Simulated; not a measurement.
Method: DFT PBE, scalar-relativistic, plane waves, PAW. Settings: cutoff 420 eV, Γ-centred meshes spaced at most about 0.3 Å⁻¹, and about 0.25 Å⁻¹ or finer for metals (2π included), Gaussian smearing. No spin polarisation.

Temperature and zero-point effects are left out.

Compare these two cells of HgS, each relaxed at this level.

A.

```xyz
4
Lattice="4.2386 0.0000 0.0000 -2.1193 3.6707 0.0000 0.0000 0.0000 6.9182" Properties=species:S:1:pos:R:3 pbc="T T T"
Hg    2.1193    1.2236    3.4537
Hg    0.0000    2.4472    6.9128
S     2.1193    1.2236    6.0588
S     0.0000    2.4472    2.5997
```

B.

```xyz
2
Lattice="0.0000 2.9964 2.9964 2.9964 0.0000 2.9964 2.9964 2.9964 0.0000" Properties=species:S:1:pos:R:3 pbc="T T T"
Hg    0.0000    0.0000    0.0000
S     4.4947    4.4947    4.4947
```

Question: Which would you expect to be lower, and how large is the difference?

Answer: They are level within the accuracy (3 meV/atom apart, with B the lower in these runs). A has the wurtzite type, space group P6_3mc (No. 186), 26.9 Å³/atom and no gap on its mesh; B has the zinc blende type, space group F-43m (No. 216), 26.9 Å³/atom and no gap. In A, around Hg lie 4 S at 2.59–2.61 Å; S is surrounded by 4 Hg at 2.59–2.61 Å. In B, around Hg lie 4 S at 2.59 Å; around S lie 4 Hg at 2.59 Å. Origin: A, reached from a Materials Project cell, among other starts; B, reached from a cell as deposited in COD, among other starts. Shaken at random and relaxed again, B came back. The lowest form computed isn't among them: it has the cinnabar type, space group P3_221 (No. 154), 28.1 Å³/atom, is reached from a Materials Project cell and lies 6 meV/atom below the best shown. Checks on B: no imaginary mode at Γ (other wave vectors untested).

For metals, differences of a few meV/atom aren't resolved. These runs have no spin–orbit coupling, which can matter for Hg. Some types were kept out of the candidates beforehand, so the set may lack a known form.
